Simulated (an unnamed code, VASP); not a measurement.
As, level by level in two programs

```
CELL_PARAMETERS angstrom
2.72159 0.00000 0.00000
0.00000 2.72159 0.00000
0.00000 0.00000 2.72159
ATOMIC_POSITIONS crystal
As 0.50000 0.50000 0.50000
```

This isn't the form of As at room conditions, which is rhombohedral.

Single points on this cell with VASP 6.6.1 and the unnamed code. Each row is one pair of runs. Alike in all rows: spin: off; smearing: fermi-dirac, width 0.05 eV.

```tsv
level	k mesh	VASP's potentials, cutoff	unnamed code's potentials, cutoff	gap on the k mesh at the Fermi level (eV), VASP	gap on the k mesh at the Fermi level (eV), the unnamed code	pressure (GPa), VASP	pressure (GPa), the unnamed code
LDA	10 × 10 × 10	VASP PAW LDA potentials, release 64 (As), 520 eV	unnamed-code PAW, 420 eV	none	?	-4.5	?
PBEsol	10 × 10 × 10	VASP PAW PBE potentials, release 64 (As), 520 eV	unnamed-code PAW, 420 eV	none	none	-2.9	-3.2
PBE0	6 × 6 × 6	VASP PAW PBE potentials, release 64 (As), 520 eV	unnamed-code PAW, 420 eV	none	none	-3.9	-3.4
r2SCAN	10 × 10 × 10	VASP PAW PBE potentials, release 64 (As), 520 eV	unnamed-code PAW, 500 eV	none	none	-1.9	-1.8
```

Problem. Fill in what the unnamed code gave in row 1.

Solution. gap on the k mesh at the Fermi level (eV): none; pressure (GPa): -4.7.

A gap of «none» marks a metal or a gap that the smearing closes.

Caveats: the k mesh is coarse (spacing up to 0.38 Å⁻¹), so the values aren't converged, least of all with exact exchange (some rows); the PAW data sets were made with another functional, which shifts forces and pressure a little (VASP); the PAW data sets come from PBE, with cores solved anew for the run's functional, which leaves a small shift of forces and pressure (unnamed code); the thresholds are loose for stress (unnamed code).

Wall times: LDA single point in the unnamed code, 5.1 s on 2 threads; PBEsol single point in the unnamed code, 5.7 s on 2 threads; r2SCAN single point in the unnamed code, 5.8 s on 2 threads; PBE0 single point in the unnamed code, 24 s on 2 threads. Between them, the runs used 1 to 2 threads of various AMD EPYC and Intel Xeon processors. The hosts were shared, and the unnamed code was a development build.
